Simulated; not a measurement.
Geometry optimisation: input, command and trajectory.

```yaml
crystal:
  lattice:
    - [2.9969802178, 0.0, 0.0]
    - [0.0, 2.9969802178, 0.0]
    - [0.0, 0.0, 2.9969802178]
  atoms:
    - { symbol: Mn, position: [0.0, 0.0, 0.0], spin: 2.93 }
    - { symbol: V, position: [0.5, 0.5, 0.5], spin: -2.16 }
basis:
  ecutwfc: 500
kpoints:
  mp_grid: { grid: [14, 14, 14] }
hamiltonian:
  xc: r2scan
scf:
  occupations: { method: gaussian, width: 0.1 }
output:
  forces: true
  stress: true
  eigenvalues: true
  populations: true
magnetization:
  spin_polarized: true
relax:
  adjacent_minimum: "off"
  f_tol: 0.008
  max_steps: 50
  cell: { stress_tol: 0.08, p_target: -2.0 }
```

```bash
dft run input.yaml --threads 1 --pin off --max-ram 2560MiB --backend cpu --events-out ev --progress --plain --runs-dir out
```

All numbers below come from an electronic-structure code, DFT r2SCAN, scalar-relativistic, plane waves, PAW.

Of 4 frames 3 are shown, positions in Å and forces in eV/Å; the SCF threshold varies from step to step. Steps run on the plane waves of an earlier cell, with a Pulay correction in the pressure. The basis is chosen afresh for the last frame, the zero of the energies, and at times for earlier ones too; energy and pressure step there, also at an unchanged geometry. The relaxation lowers the enthalpy F + PV at the target pressure, so the free energy itself can rise.

```xyz
2
Lattice="2.9970 0.0000 0.0000 0.0000 2.9970 0.0000 0.0000 0.0000 2.9970" Properties=species:S:1:pos:R:3:forces:R:3 pbc="T T T" step=1 free_energy_over_end_meV_per_atom=-0.74 pressure_GPa=-1.61
Mn    0.0000    0.0000    0.0000    0.0000    0.0000    0.0000
V     1.4985    1.4985    1.4985    0.0000    0.0000    0.0000
2
Lattice="2.9993 0.0000 0.0000 0.0000 2.9993 0.0000 0.0000 0.0000 2.9993" Properties=species:S:1:pos:R:3:forces:R:3 pbc="T T T" step=2 free_energy_over_end_meV_per_atom=-0.39 pressure_GPa=-1.80
Mn    0.0000    0.0000    0.0000    0.0000    0.0000    0.0000
V     1.4997    1.4997    1.4997    0.0000    0.0000    0.0000
2
Lattice="3.0019 0.0000 0.0000 0.0000 3.0019 0.0000 0.0000 0.0000 3.0019" Properties=species:S:1:pos:R:3:forces:R:3 pbc="T T T" step=4 free_energy_over_end_meV_per_atom=0.00 pressure_GPa=-2.00
Mn    0.0000    0.0000    0.0000    0.0000    0.0000    0.0000
V     1.5009    1.5009    1.5009    0.0000    0.0000    0.0000
```

It took 100 s on 1 thread of Arm Neoverse V1, with other jobs on the host, peak memory 0.52 GiB.

The state reached may not be the lowest one.